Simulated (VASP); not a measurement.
## Sb2Au: single point with r2SCAN

Sb2Au:

```
Au Sb
1.0
     0.00000    3.32800    3.32800
     3.32800    0.00000    3.32800
     3.32800    3.32800    0.00000
Au Sb
1 2
Cartesian
  0.0560 -0.0389 0.0998
  5.0463 4.9665 4.9633
  1.6063 1.6348 1.7222
```

The cell isn't the ideal one: grid = ENCUT=900 k=7x7x7 ISMEAR=0 SIGMA=0.02 PREC=Accurate EDIFF=1e-08 LREAL=False ADDGRID=False LASPH=True; atoms moved at random, drawn with an rms of 0.1 Å.

```json
{
  "Program": "VASP 6.6.1",
  "Task": "single point",
  "Functional": "r2SCAN",
  "Potentials or basis": "VASP PAW PBE potentials, release 64 (Au, Sb)",
  "Cutoff": "900 eV",
  "k mesh": "7 × 7 × 7",
  "Occupations": "gaussian, width 0.02 eV",
  "Spin": "no spin polarisation",
  "Further INCAR settings": "ADDGRID = False; ALGO = Normal; EDIFF = 1e-08"
}
```

```json
{"Pressure": "8.2 GPa", "Largest force": "0.480 eV/Å", "Band gap on the k mesh": "none (metal or under the smearing width)"}
```

Forces on the atoms (eV/Å):
```
Au  -0.238 -0.001 -0.316
Sb  -0.207 -0.094  0.423
Sb   0.445  0.095 -0.107
```

Stress tensor (GPa, compression positive):
```
 8.23 -0.47  0.20
-0.47  8.13  0.42
 0.20  0.42  8.11
```

Levels at points of the mesh, in eV from the Fermi level:
```
           k point  band 7  band 8  band 9  band 10  band 11  band 12  band 13  band 14
(0.00, 0.00, 0.00)   -5.75   -0.50   -0.50    -0.36     0.11     0.49     0.79     1.76
```

Wall time 15 min on 1 thread of Intel(R) Xeon(R) 6975P-C (Granite Rapids), on a shared host, peak memory 0.69 GiB.

Caveat: the PAW data sets were made with another functional, which shifts forces and pressure a little. The run has no spin-orbit coupling, so splittings on Au, Sb are missing.
